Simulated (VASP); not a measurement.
The system is BiBrO.

```
Bi Br O
1.0
     3.90751    0.00000    0.00000
     0.00000    3.90751    0.00000
     0.00000    0.00000    8.23467
Bi Br O
2 2 2
Cartesian
  3.9075 1.9538 1.2555
  1.9538 3.9075 6.9791
  3.9075 1.9538 5.4393
  1.9538 3.9075 2.7954
  0.0000 0.0000 0.0000
  1.9538 1.9538 0.0000
```

Program: VASP 6.6.1. Alike in all runs: task band structure; potentials or basis VASP PAW PBE potentials, release 64 (Bi_d, Br, O); no spin polarisation; cell as given; k mesh 4 × 4 × 2; cutoff (eV) 520; smearing gaussian 0.03 eV.

Order these runs on this cell by their band gap on the k mesh, lowest first.
A. level PBE0; exchange at q = 0 truncated
B. level HSE06; screening parameter 0.2 1/A
C. level PBE

C (2.33 eV), B (3.27 eV), A (3.93 eV).

Caveats: spin-orbit coupling is left out, which as a rule narrows the gap of such compounds by several tenths of an eV.

Wall times with 6 atoms in the input: PBE band structure, 25 s; PBE0 band structure, 20 min; HSE06 band structure, 22 min. They ran on 4 MPI ranks of AMD EPYC 7R13 (Zen 3). This isn't a like-for-like benchmark. The hosts were shared with other jobs.
